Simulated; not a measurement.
Something may be wrong with this calculation of MgTl.

File input.yaml:

```yaml
crystal:
  lattice:
    - [3.628, -0.07256, 0.0]
    - [-0.07256, 3.628, 0.0]
    - [0.0, 0.0, 3.628]
  atoms:
    - { symbol: Tl, position: [0.5, 0.5, 0.5] }
    - { symbol: Mg, position: [0.0, 0.0, 0.0] }
hamiltonian:
  XC: pbe
  pseudopotentials: { kind: paw }
kpoints:
  mp_grid: { grid: [6, 6, 6] }
scf:
  occupations: { method: fermi_dirac, width: 0.05 }
  max_iter: 50
output:
  forces: true
  stress: true
  eigenvalues: true
```

Potentials or basis: built-in PAW.

Launch:

```bash
$ dft run input.yaml --threads 2 --pin off --max-ram 5632MiB --backend cpu --events-out ev --progress --plain --runs-dir out
```

Output:

```text
Error: YAML parse error: error: line 10 column 3: unknown field `XC`, expected one of xc, dispersion, noncollinear_xc, pseudopotentials, hubbard, deformation_potential_offset, integrals
  --> <input>:10:3
   |
 8 |     - { symbol: Mg, position: [0.0, 0.0, 0.0] }
 9 | hamiltonian:
10 |   XC: pbe
   |   ^ unknown field `XC`, expected one of xc, dispersion, noncollinear_xc, pseudopotentials, hubbard, deformation_potential_offset, integrals
11 |   pseudopotentials: { kind: paw }
12 | kpoints:
   |
```

Question: How did it end, and where is the flaw?

Answer: The program refused the input. The input holds a flaw that was put in on purpose: a misspelt key (hamiltonian.xc = XC).

The PBE single point behind this (2 atoms in its input) lasted 0.02 s of wall time on 2 threads of Arm Neoverse V1. The host was shared with other jobs. The program was a development build.
